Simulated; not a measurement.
## One structure, 3 elements: YS, YSe, YTe

Plane-wave DFT with scalar-relativistic PAW potentials, cutoff 500 eV, Γ-centred meshes chosen by cell and gap, Gaussian smearing with energies taken to zero width. Every cell was relaxed (cell and atoms) in a run of its own, within the symmetry of its start. Functional: r2SCAN.

All members share space group Fm-3m and the same sites; only the element on one set of sites changes (S, Se, Te). Members needn't be the stable form of their composition. Energies over the elements, where given, are against the elements' standard states in the same functional (H₂, N₂, O₂ and halogens uncorrected, Hg as a solid). The first member:

Space group Fm-3m (No. 225). a = 5.525 Å, b = 5.525 Å, c = 5.525 Å, α = 90.00°, β = 90.00°, γ = 90.00°
| atom | site | symmetry | x | y | z |
| --- | --- | --- | --- | --- | --- |
| Y | 4b | m-3m | 0.5000 | 0.0000 | 0.0000 |
| S | 4a | m-3m | 0.0000 | 0.0000 | 0.0000 |

```csv
compound,V (Å³/atom),a (Å)
YS,21.08,5.525
YTe,29.29,6.165
```

Problem. Predict the member with Se.

Solution. V (Å³/atom) 23.88, a (Å) 5.759. Interpolating linearly in period between S and Te would give 25.19 Å³/atom (5.5 % too large). Over the whole series the volume grows at each step down the group; all are metallic on the mesh.

Spin-orbit coupling is left out, which matters for the bands of heavy elements. Spin polarisation was left out, and a magnetic state may lie lower.

Time and hardware: 6 timed runs behind this (inputs of 2 to 32 atoms) took 8.6 to 41 s of wall time each (median 20 s), on 1 to 10 threads of Arm Neoverse V2 or Intel Xeon Platinum 8259CL (Skylake/Cascade Lake), where recorded. Launch command of the longest: `dft run input.yaml --threads 10 --pin off --max-ram 40960MiB --backend cpu --events-out ev --progress --plain --runs-dir out`. Some hosts were shared, and the program was a development build.
